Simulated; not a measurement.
# PbAu2: pressure against volume

PbAu2, Fd-3m, a = 7.959 Å. The structure is a COD entry; whether it is the stable form wasn't checked. The program: PBEsol, PAW, 420 eV, Γ-centred 8×8×8 mesh on 6 atoms, Gaussian smearing 0.01 eV; no spin polarisation. Symmetry fixes shape and atoms, so the cell is only scaled; pressure is positive in compression.

| V (Å³/atom) | P (GPa) |
| --- | --- |
| 19.750 | 7.45 |
| 20.381 | 3.37 |
| 21.011 | -0.04 |
| 21.641 | -2.96 |
| 22.272 | ? |

Task: Take V0 = 21.011 Å³/atom, count pressures from its P0 = -0.04 GPa, fit the third-order Birch–Murnaghan form to the other rows, and predict the missing pressure.

Result: With the Eulerian strain f = ½[(V0/V)^(2/3) − 1] and y = (P − P0)/[3f(1 + 2f)^(5/2)], the form is the line y = B0 + 1.5 B0 (B0′ − 4) f. Rows (f, y): 0.02106, 106.9; 0.01025, 105.4; -0.00975, 104.9. Means f = 0.007187, y = 105.73; Σ(Δf)² = 0.0004887, ΣΔfΔy = 0.02928; the slope is their ratio. y = 105.3 + 59.91 f GPa, so B0 = 105.3 GPa and B0′ = 4 + 2 × (59.91)/(3 × 105.3) = 4.38. At V = 22.272, f = -0.01906, y = 104.16 and P = -5.44 GPa. The run gave -5.35 GPa, so the fit is 0.09 GPa too low, 0.7 % of the span of the series, against an rms of 0.02 GPa on the fitted rows. The row lies outside the fitted range. The records show no cause, and too few rows are left to test a further term.

Where the gap has closed, the smearing of 0.02 eV or less is narrow for a metal on this mesh. Spin–orbit coupling is left out, which can shift energies with elements as heavy as these.

Wall times with 6 atoms in the input, where recorded: PBEsol single point (4 runs), 11 to 12 s each; PBEsol cell relaxation, 62 s. They ran on one thread of Arm Neoverse V1. Launch command: `dft run input.yaml --threads 1 --pin off --max-ram 2560MiB --backend cpu --events-out ev --progress --plain --runs-dir out`. This isn't a like-for-like benchmark. The hosts were shared, so the times are rough. The program was a development build.
